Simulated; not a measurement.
Ag, one structure, two calculations

Cell: an entry of the Crystallography Open Database (COD), whose atoms a relaxation with PBE at fixed cell left in place.

```
CELL_PARAMETERS angstrom
2.93000 0.00000 0.00000
-1.46500 2.53745 0.00000
0.00000 0.00000 4.79000
ATOMIC_POSITIONS crystal
Ag 0.33333 0.66667 0.25000
Ag 0.66667 0.33333 0.75000
```

Sites (sets of like atoms) are named by element and the number of their first atom in this list.

First run. Level of theory: DFT, PBE, plane waves and PAW, scalar-relativistic, 420 eV cutoff, Γ-centred 18×18×10 k-points, Fermi–Dirac smearing 0.05 eV.

```
site  atom  V_zz (10²¹ V/m²)     η
  Ag     1             0.094  0.00
```

Second run. The same atoms and settings, except that the functional is PBEsol.

**Question.** Given the first result, estimate the second.

**Answer.** 

```json
{"site": "Ag", "atom": "1", "V_zz": "0.095", "η": "0.00", "change of V_zz": "0.00"}
```

No V_zz moves by more than 0.01.

With no gap above 0.1 eV, as in a metal, the gradients can converge slowly in k. Without spin–orbit coupling (the program notes it for Ag) the gradients can shift by some per cent, and by up to a factor of two, as the program warns.
For the second run: At this cell the PBEsol pressure is -6 GPa, so with PBEsol the cell would shrink if it were relaxed.

Time and hardware: of two timed runs behind this (inputs of 2 atoms), the shorter took 9 s of wall time and the longer 11 s, on one thread of Intel Xeon 6975P-C (Granite Rapids). Launch command: `dft run input.yaml --threads 1 --pin off --max-ram 3072MiB --backend cpu --events-out ev --progress --plain --runs-dir out`. The hosts were shared, and the program was a development build.
